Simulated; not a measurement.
Zone-centre modes in WO3

All numbers below come from DFT PBE, scalar-relativistic, plane waves, PAW. Settings: plane waves to 420 eV, k-mesh 8×8×4 (Γ-centred), Gaussian smearing 0.05 eV. Spin–orbit coupling is left out, which can shift energies with elements as heavy as these. No spin polarisation.

The starting cell (relaxed at this level; this form isn't the usual structure):

```
CELL_PARAMETERS angstrom
2.76006 -2.77624 0.00000
2.76006 2.77624 0.00000
0.00000 0.00000 7.49335
ATOMIC_POSITIONS crystal
W 0.56236 0.43764 0.75000
W 0.43764 0.56236 0.25000
O 0.50000 0.50000 0.50000
O 0.50000 0.50000 0.00000
O 0.47779 0.01535 0.25000
O 0.98465 0.52221 0.25000
O 0.52221 0.98465 0.75000
O 0.01535 0.47779 0.75000
```

Harmonic modes by finite displacements of 0.02 Å, without the LO–TO term.

Question: At this geometry, is the structure stable against these modes?

Answer: Yes: no mode is imaginary beyond 10 cm⁻¹, and only the three translations lie near zero.

Question: List the wavenumbers in cm⁻¹.

Answer: 0, 0, 0, 71, 96, 104, 237, 240, 260, 273, 276, 285, 304, 306, 311, 318, 319, 409, 582, 688, 697, 766, 766, 967.

Cost: 1 run of about 16 core-minutes, on AMD EPYC (Zen 3) (shared hosts).